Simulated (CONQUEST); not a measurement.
# Nb (Fm-3m) in CONQUEST: reference runs

Aim: a first look at Nb with PBE, on the cell as given.

Program: CONQUEST 1.3. These are calculated values, not measurements. Logs are shortened: lines on timing, memory, paths and dates and some standing lists are left out, and cuts for length are marked.

### 1 The structure

The structure is cubic, space group Fm-3m (No. 225). Conventional cell: a = 4.230 Å, b = 4.230 Å, c = 4.230 Å, α = 90.00°, β = 90.00°, γ = 90.00°. Nb (site symmetry m-3m) is surrounded by 12 Nb at 2.99 Å.

This isn't the form of Nb at room conditions, which is bcc.

### 2 Single point, PBE

Contents of Conquest_input:

```
IO.Title Nb
IO.Coordinates coords.dat
IO.FractionalAtomicCoords T
IO.Iprint 2
IO.Iprint_init 1
General.NumberOfSpecies 1
General.PseudopotentialType hamann
AtomMove.TypeOfRun static
AtomMove.FullStress T
Grid.GridCutoff 120
DM.SolutionMethod diagon
Diag.MPMesh T
Diag.GammaCentred T
Diag.MPMeshX 9
Diag.MPMeshY 9
Diag.MPMeshZ 6
Diag.kT 0.00183747
minE.SCTolerance 1e-6
SC.MaxIters 100
IO.AtomChargeOutput T
IO.DumpChargeDensity T
IO.DumpTotPot T
%block ChemicalSpeciesLabel
1 92.910 Nb
%endblock
```

Contents of coords.dat:

```
    5.6522874046     0.0000000000     0.0000000000
    0.0000000000     5.6522874046     0.0000000000
    0.0000000000     0.0000000000     7.9935415072
2
  0.0000000000   0.0000000000   0.0000000000 1 T T T
  0.5000000000   0.5000000000   0.5000000000 1 T T T
```

Potentials or basis: PseudoDojo NC PBE, DZP, grid cutoff 120 Ha.

Started as:

```bash
> Conquest
```

What it wrote:

```text
Simulation cell dimensions:     5.6523 a0 x     5.6523 a0 x     7.9935 a0

      Atomic coordinates (a0)
         Atom         X         Y         Z  Species
            1    0.0000    0.0000    0.0000        1
            2    2.8261    2.8261    3.9968        1

         Monkhorst-Pack mesh:   9 x   9 x   6 gamma-centred
        This calculation includes non-local pseudopotentials,
         with a maximum core radius of      8.30698119

    Job title: Nb
    Job to be run: static calculation

[... 5 lines left out ...]
      Using Fermi-Dirac smearing

    Integration grid size:     32 x   32 x   40

    Integration grid spacing:  0.177 a0 x 0.177 a0 x 0.200 a0

    Number of species:  1
    --------------------------------------------------------
    |   #  mass (au)  Charge (e)  SF Rad (a0)  NSF  Label  |
    --------------------------------------------------------
    |   1     92.910      13.000        8.593   19  Nb     |
    --------------------------------------------------------
          SCF tolerance:                 0.00000100
          SCF iterations:               100

    The functional used will be GGA PBE96

           radial cut-off to be used is taken to be max PAO cut-off radius for this species:    8.306981

           greatest ang. mom. for making density from PAOs:  2
    Minimum blocs/proc is      640. Maximum blocs/proc is      640
    set_atom_dens: In set_atomic_density, electrons :      26.000000000000
 matrix_size & matrix_size_padH =           38          38

    Screened ion int: energy:     -91.640949577060 Ha

    new_SC_potl: Starting.  Tolerance:  0.10000E-05

    PulayMixSC: Starting Pulay mixing, A_up =  0.500 A_dn =  0.500
    PulayMixSC: Spin non-polarised calculation.
          Harris-Foulkes Energy            :      -124.566657665704639 Ha
          GroundState Energy (E-(1/2)TS)   :      -124.567081517169655 Ha
          Free Energy (E-TS)               :      -124.567505368634670 Ha
          DFT Total Energy                 :      -124.489979248605636 Ha
          Total number of electrons        :        25.999999999999815
    PulayMixSC: Pulay iteration     1 residual:              0.55029E-02
          Harris-Foulkes Energy            :      -124.521977315110476 Ha
          GroundState Energy (E-(1/2)TS)   :      -124.522489263004474 Ha
          Free Energy (E-TS)               :      -124.523001210898471 Ha
          DFT Total Energy                 :      -124.519407317600610 Ha
          Total number of electrons        :        26.000030967858436
    PulayMixSC: Pulay iteration     2 residual:              0.14853E-02
          Harris-Foulkes Energy            :      -124.520343043267886 Ha
          GroundState Energy (E-(1/2)TS)   :      -124.520878573041728 Ha
          Free Energy (E-TS)               :      -124.521414102815569 Ha
          DFT Total Energy                 :      -124.520293836419270 Ha
          Total number of electrons        :        26.000051705585374
    PulayMixSC: Pulay iteration     3 residual:              0.42958E-03
          Harris-Foulkes Energy            :      -124.520302005526503 Ha
          GroundState Energy (E-(1/2)TS)   :      -124.520836878907218 Ha
          Free Energy (E-TS)               :      -124.521371752287919 Ha
          DFT Total Energy                 :      -124.520301166797054 Ha
          Total number of electrons        :        26.000062284683143
    PulayMixSC: Pulay iteration     4 residual:              0.19838E-04
          Harris-Foulkes Energy            :      -124.520300342656483 Ha
          GroundState Energy (E-(1/2)TS)   :      -124.520835753627452 Ha
          Free Energy (E-TS)               :      -124.521371164598435 Ha
          DFT Total Energy                 :      -124.520300320520448 Ha
          Total number of electrons        :        26.000062022240908
    PulayMixSC: Pulay iteration     5 residual:              0.38162E-05
          Harris-Foulkes Energy            :      -124.520300835273389 Ha
          GroundState Energy (E-(1/2)TS)   :      -124.520836172169538 Ha
          Free Energy (E-TS)               :      -124.521371509065702 Ha
          DFT Total Energy                 :      -124.520300835275293 Ha
          Total number of electrons        :        26.000061130474627
    PulayMixSC: Pulay iteration     6 residual:              0.75786E-07
    PulayMixSC: Reached SCF tolerance of  0.75786E-07 after      6 iterations
      | Number of electrons      =        26.000061
      |* band energy as 2Tr[K.H] =       -28.075890383334816 Ha
      |  screened ion-ion energy =       -91.640949577060468 Ha
      |  Ha correction           =         1.584352229052948 Ha
      |  XC correction           =        -6.387812461502939 Ha
      | GS Energy as E-(1/2)TS   =      -124.520836172169538 Ha
      | Free Energy as E-TS      =      -124.521371509065702 Ha
      |* Harris-Foulkes energy   =      -124.520300835273389 Ha
      |* DFT total energy        =      -124.520300835275293 Ha
      |  estimated accuracy      =         0.000000000001904 Ha

    force: Forces on atoms (Ha/a0)
    force:  Atom   X              Y              Z
    force:     1  -0.0000000000   0.0000000000   0.0000000000
    force:     2   0.0000000000   0.0000000000  -0.0000000000

    force: Maximum force :        0.00000000(Ha/a0) on atom         2 in z direction
    force: Force Residual:        0.00000000 Ha/a0
    force: Total stress:         -0.60126419     0.00000000     0.00000000 GPa
                             0.00000000    -0.60126419     0.00000000
                             0.00000000     0.00000000    -1.25193549
    force: Average pressure:      0.81815462 GPa

    force: Finished force
    get_E_and_F: Change in energy during last step of electronic optimisation: -0.49262E-06

    BIBLIOGRAPHY: Please consider citing the following references in the conquest.bib file

    CONQUEST:         Bowler2002pt, Miyazaki2004, Nakata2020
    Basis:            Bowler2019
    DM:               Bowler:2006xr
    Pseudopotentials: Hamann2013, Bowler2019
    XC functional:    Perdew1996
```

Run time: 73 s. Hardware: 1 thread of Intel Xeon Platinum 8488C (Sapphire Rapids), shared host; peak memory 0.64 GiB.

What came out:

| Item | Value |
| --- | --- |
| Free energy | -3388.3991 eV |
| Pressure | 0.8 GPa |
| Band gap on the k mesh | none (metal or under the smearing width) |

Levels at points of the mesh, in eV from the Fermi level:
```
           k point  band 11  band 12  band 13  band 14  band 15  band 16
(0.00, 0.00, 0.00)    -3.31     0.07     0.07     0.07     2.63     2.63
(0.00, 0.00, 0.50)    -1.90    -1.90     0.67     0.67     1.88     1.88
```

Caveat: the box holds several primitive cells, so bands are folded and the points are those of the box's own zone; the basis of atomic orbitals isn't converged, which shifts pressures, moduli and gaps; the run breaks the cell's symmetry a little.
